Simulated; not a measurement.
# NaH with an Na vacancy — gradients around a point defect

Defect: an Na vacancy, cell charge -1, 53 atoms; a supercell of NaH (rock salt type, Fm-3m) built from a computed structure from the Materials Project (it need not be an observed phase), with the ions relaxed around the defect (PBE).

Space group Fm-3m (No. 225); a = 14.3185 Å.

| site | Wyckoff | site symmetry | x | y | z |
| --- | --- | --- | --- | --- | --- |
| Na1 | 48h | m.m2 | 0.1628 | 0.1628 | 0.0000 |
| Na4 | 32f | .3m | 0.3334 | 0.1666 | 0.1666 |
| Na14 | 24e | 4m.m | 0.5000 | 0.5000 | 0.3344 |
| H27 | 32f | .3m | 0.1673 | 0.1673 | 0.1673 |
| H29 | 24e | 4m.m | 0.5000 | 0.5000 | 0.1787 |
| H31 | 48i | m.m2 | 0.5000 | 0.3332 | 0.3332 |
| H40 | 4b | m-3m | 0.5000 | 0.5000 | 0.5000 |

One atom of each set is listed; the run and its k-mesh use a cell of 53 atoms with edges of 10.12, 10.12, 10.12 Å.

The vacancy sits at fractional position (0.0000, 0.0000, 0.0000).

All values are calculated (DFT, PBE, plane waves and PAW, scalar-relativistic, 420 eV cutoff, Γ-centred 3×3×3 k-points, Fermi–Dirac smearing 0.01 eV, cell charge -1), not measured.

C_Q = eQV_zz/h, which is 24.18 MHz for Q = 1 b and V_zz = 10²¹ V/m²; η = (V_xx − V_yy)/V_zz.

Moments used: Q(2H) = 2.858 mb; Q(23Na) = 104.0 mb.

**Question.** List the sites by distance from the defect with their parameters.

**Answer.** The run is not spin-polarised.

```
site  atoms alike  distance (Å)  V_zz (10²¹ V/m²)     η  C_Q (MHz)
 H29            6          2.56            -0.070  0.00     -0.005
 Na1           12          3.30             -0.28  0.35     -0.697
 H27            8          4.15             0.011  0.00      0.001
Na14            6          4.79             -0.45  0.00      -1.13
 H31           12          5.34             0.018  0.07      0.001
 Na4            8          5.85             0.009  0.00      0.022
 H40            1          7.16              0.00     –          0
```

In the pure host every site is cubic and has no gradient, so all of these come from the defect and its images; values under about 0.05 can also be noise of the relaxation.

The defect repeats with the cell of 53 atoms, so it feels its images. H31, Na4 and H40 lie about as near to a second image as to the first, so V_zz and η there (zeros too) aren't those beside a lone defect. A uniform background compensates the cell's charge.

Timing: the run behind this (53 atoms in its input) took 3 min of wall time on one thread of AMD EPYC 7R43 (Zen 3). Command: `dft run input.yaml --threads 1 --pin off --max-ram 3072MiB --backend cpu --events-out ev --progress --plain --runs-dir out`. The machine was shared with other jobs. The program was a development build.
